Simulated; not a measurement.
# ZnO: energy along a strain

ZnO, P6_3mc, a = 3.249 Å, c = 5.204 Å (as given, not relaxed at this level: -1.1 GPa, forces to 0.03 eV/Å). The program: r2SCAN, PAW, 500 eV, Γ-centred 12×12×6 mesh on 4 atoms, Gaussian smearing 0.05 eV; no spin polarisation. Cell vectors (Å): 3.249 0.000 0.000; -1.625 2.814 0.000; 0.000 0.000 5.204. The cell is strained by x per cent times the pattern (0 0 0 0 1 0) in the order xx yy zz yz xz xy (engineering shears), with fractional coordinates held. y is the free energy over the start, V0 = 11.896 Å³/atom. Symmetry makes y even in x.

| x (%) | y (meV/atom) |
| --- | --- |
| -6.00 | ? |
| -3.00 | 1.86 |
| 0.00 | 0.00 |
| 0.75 | 0.11 |
| 1.50 | 0.46 |
| 2.25 | 1.04 |
| 3.75 | 2.90 |
| 4.50 | 4.18 |
| 5.25 | 5.69 |

Task: Fit y = c2 x² + c4 x⁴ to the other rows, get the stiffness along the pattern, and predict the missing energy.

Result: Least squares on the rows shown. y = 0.2061 x² + 1.401×10⁻⁵ x⁴. The clamped-ion stiffness p·C·p = 2 × 2.061 eV × 160.2 / 11.896 Å³ = 56 GPa, which is C55 in these axes (second derivative at the start, which stands under stress). At x = -6.00 the fit asked for gives 7.44 meV/atom. The run gave 7.43 meV/atom, so the fit is 0.01 meV/atom too high, a small miss on the scale of the series.

Run times: 9 of the runs behind this (r2SCAN single point; inputs of 4 atoms) took 11 to 47 s of wall time each (median 41 s), on 1 to 2 threads of Arm Neoverse V1 or Intel Xeon at 2.7 GHz. The hosts were shared, so the times are rough. The program was a development build.
